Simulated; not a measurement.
Input and command of a calculation (plane waves; scalar-relativistic PAW potentials unless the input names others):

```yaml
crystal:
  lattice:
    - [0.0, 2.5488057606, 2.5488057606]
    - [2.7017341062, 0.0, 2.5488057606]
    - [2.7017341062, 2.5488057606, 0.0]
  atoms:
    - { symbol: Hf, position: [0.0, 0.0, 0.0] }
    - { symbol: O, position: [0.25, 0.25, 0.25] }
    - { symbol: O, position: [0.75, 0.75, 0.75] }
basis:
  ecutwfc: 420
kpoints:
  mp_grid: { grid: [1, 1, 1] }
hamiltonian:
  xc: pbe
scf:
  occupations: { method: gaussian, width: 0.05 }
  max_iter: 75
output:
  forces: true
  eigenvalues: true
  stress: true
```

```bash
dft run input.yaml --threads 1 --pin off --max-ram 2560MiB --backend cpu --events-out ev --progress --plain --runs-dir out
```

Abridged log:
```
Pseudopotentials: kind: paw
Pseudopotential: Hf, paw, valence charge 26, recommended cutoff 420 eV (normal)
Pseudopotential: O, paw, valence charge 6, recommended cutoff 420 eV (normal)
Functional definition: PBE
Crystal: 3 atoms, lattice volume = 35.103 Å³
Basis set: ecut = 420 eV, 701 PW (Γ), exchange–correlation on 50×50×50 points (8 copies of the dense FFT grid, shifted against one another)
Bands: 23, of which v1, the nominal top of the filled ones, is band 19 counted from 1 (18 counted from 0)
Symmetry: 16 space group operations
Space group: I4/mmm (ITA 139), of the structure as read, at distance tolerance 3.3e-5 Å
k-points: 1
Initial density: superposition of atomic densities (neutral atoms: chi_scale 0, normalization atom), corrected by the library's trained network
Initial wavefunctions: pseudopotential atomic-orbital guess
Functional: x = pbe(κ = 0.804, μ = 0.21951497), c = pbe(β = 0.06672455)
SCF iter   1: F=—  HF=-16861.178656 eV  |F-HF|=—  |Δ(HF+E_count)|=         —  Δρ=3.81e-2  dr2=4.72e-1  ethr=1.77e-3  ⟨swp⟩=5.0  Hψ=81  notcnv=0
SCF iter   2: F=—  HF=-16861.144714 eV  |F-HF|=—  |Δ(HF+E_count)|=   3.39e-2  Δρ=2.30e-2  dr2=1.25e-1  ethr=1.24e-3  ⟨swp⟩=2.0  Hψ=49  notcnv=0
SCF iter   3: F=—  HF=-16861.131022 eV  |F-HF|=—  |Δ(HF+E_count)|=   1.37e-2  Δρ=8.06e-3  dr2=1.75e-2  ethr=3.29e-4  ⟨swp⟩=2.0  Hψ=33  notcnv=0
SCF iter   4: F=—  HF=-16861.137721 eV  |F-HF|=—  |Δ(HF+E_count)|=   6.70e-3  Δρ=1.76e-3  dr2=1.00e-3  ethr=4.60e-5  ⟨swp⟩=2.0  Hψ=39  notcnv=0
SCF iter   5: F=—  HF=-16861.137309 eV  |F-HF|=—  |Δ(HF+E_count)|=   4.12e-4  Δρ=4.34e-4  dr2=2.43e-5  ethr=2.63e-6  ⟨swp⟩=2.0  Hψ=44  notcnv=0
SCF iter   6: F=—  HF=-16861.137374 eV  |F-HF|=—  |Δ(HF+E_count)|=   6.48e-5  Δρ=8.93e-5  dr2=1.42e-6  ethr=6.38e-8  ⟨swp⟩=3.0  Hψ=49  notcnv=0
SCF iter   7: F=-16861.137376 eV  HF=-16861.137376 eV  |F-HF|=1.95e-9  |Δ(HF+E_count)|=   1.87e-6  Δρ=1.53e-5  dr2=3.49e-8  ethr=2.63e-10  ⟨swp⟩=4.0  Hψ=136  notcnv=0
SCF 1 converged in 7 iterations: F = -16861.137376 eV  dr2 = 3.49e-8
SCF converged after 7 iterations
Free energy (F): -16861.137376 eV
Harris-Foulkes:  -16861.137376 eV  (|F-HF|=1.95e-9)
Internal energy: -16861.137376 eV  (E = F + TS)
E sigma→0 (E₀):  -16861.137376 eV
Fermi energy:    16.495661 eV
--- Forces (eV/Å), atoms counted from 1 ---
  atom   1  Hf     0.00000000     0.00000000     0.00000000
  atom   2  O      0.00000000     0.00000000     0.00000000
  atom   3  O      0.00000000     0.00000000     0.00000000
--- Stress (GPa, compression-positive) ---
      -58.489741       0.000000       0.000000
        0.000000     -19.187554       0.000000
        0.000000       0.000000     -19.187554
  P = ⅓ Tr σ = -32.2883 GPa (-322.883 kbar)
```

Question: Find the fault.

Answer: The fault is one k-point for a small cell (kpoints.mp_grid.grid: [8, 8, 8] → [1, 1, 1], the first being the value of the sound run). Setting it back cures it. The run converged all the same, with an energy at zero smearing 28.48 meV/atom above the reference's, pressure -32.29 GPa, largest force 0.000 eV/Å, gap on the mesh 3.20 eV, so convergence alone doesn't show that an input is right. A reference run from the same start on usual settings converged with pressure -12.55 GPa, largest force 0.000 eV/Å, gap on the mesh 3.04 eV.

Time: 0.65 s on 1 thread of Intel(R) Xeon(R) Platinum 8259CL CPU @ 2.50GHz (Skylake/Cascade Lake), with other jobs on the host, peak memory 0.3 GiB.